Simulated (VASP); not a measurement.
Wanted: the native input for a VASP 6.6.1 run.

```yaml
Task: optical spectrum
Functional: RPBE
Potentials_or_basis: VASP PAW PBE potentials, release 64 (Fe, N_s)
Cutoff: 400 eV
k_mesh: 11 × 11 × 11
Occupations: tetrahedron
Spin: collinear spin, ferromagnetic start
Starting_moments: "[3.0, 0.0] μB"
Hubbard_terms: Fe d U = 4.5 eV
Further_INCAR_settings: ALGO = Normal; EDIFF = 1e-06; NBANDS = 30
```

The structure of FeN lies in POSCAR:

```
FeN
3.0455
    0.000000000000      0.707108849122      0.707108849122
    0.707108849122      0.000000000000      0.707108849122
    0.707108849122      0.707108849122      0.000000000000
Fe N
1 1
Direct
    0.0000000000      0.0000000000      0.0000000000
    0.7500000000      0.7500000000      0.7500000000
```

One way to write it, as run:

INCAR

```
SYSTEM = FeN
ALGO = Normal
CSHIFT = 0.05
EDIFF = 1E-6
ENCUT = 400
GGA = RP
ISIF = 2
ISMEAR = -5
ISPIN = 2
LASPH = .True.
LCHARG = .False.
LDAU = .True.
LDAUJ = 0 0
LDAUL = 2 -1
LDAUPRINT = 1
LDAUTYPE = 2
LDAUU = 4.5 0
LMAXMIX = 4
LOPTICS = .True.
LORBIT = 11
LREAL = .False.
LWAVE = .False.
MAGMOM = 3 0
NBANDS = 30
NEDOS = 2000
NELM = 100
PREC = Accurate
SIGMA = 0.05
```

KPOINTS

```
k-points
0
Gamma
  11 11 11
  0 0 0
```

Potentials or basis: VASP PAW PBE potentials, release 64 (Fe, N_s).

Run with:

```sh
$ cat potpaw_PBE.64/Fe/POTCAR potpaw_PBE.64/N_s/POTCAR > POTCAR
$ mpirun -np 1 vasp_std > vasp.out
```

It gave:

```yaml
Pressure: 42.5 GPa
Band_gap_on_the_k_mesh: none (metal or under the smearing width)
Net_moment: 4.04 μB per cell
Site_moments: Fe +3.83; N +0.18 μB
Valence_electrons_inside_the_program's_atomic_spheres: Fe 7.42; N 5.15
```

Caveat: the pressure on the cell as given is tens of GPa; the PAW data sets were made with another functional, which shifts forces and pressure a little; a cell with one magnetic atom can't hold antiferromagnetic order, which such compounds often take; tetrahedron occupations give inexact forces and stress in metals.

Wall time 30 s on 1 thread of Intel(R) Xeon(R) 6975P-C (Granite Rapids), on a shared host, peak memory 0.15 GiB.
